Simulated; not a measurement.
The system is ScS.

```
CELL_PARAMETERS angstrom
0.00000 2.58300 2.58300
2.58300 0.00000 2.58300
2.58300 2.58300 0.00000
ATOMIC_POSITIONS crystal
Sc 0.50000 0.50000 0.50000
S 0.00000 0.00000 0.00000
```

Program: an electronic-structure code. Alike in all runs: potentials or basis built-in PAW; no spin polarisation; cell as given; k mesh 9 × 9 × 9. Hardware: 2 threads of Arm Neoverse V2, on a shared host.

**Question.** Order these runs on this cell by their wall time, lowest first.
A. task band structure; level r2SCAN; cutoff (eV) 500; smearing fermi-dirac 0.05 eV; points for each segment of the path 14
B. task band structure; level PBE; cutoff (eV) 420; smearing fermi-dirac 0.05 eV; points for each segment of the path 14
C. task single point; level PBE; cutoff (eV) 420; smearing gaussian 0.016 eV

**Answer.** C (0.51 s), B (1.2 s), A (3.6 s).
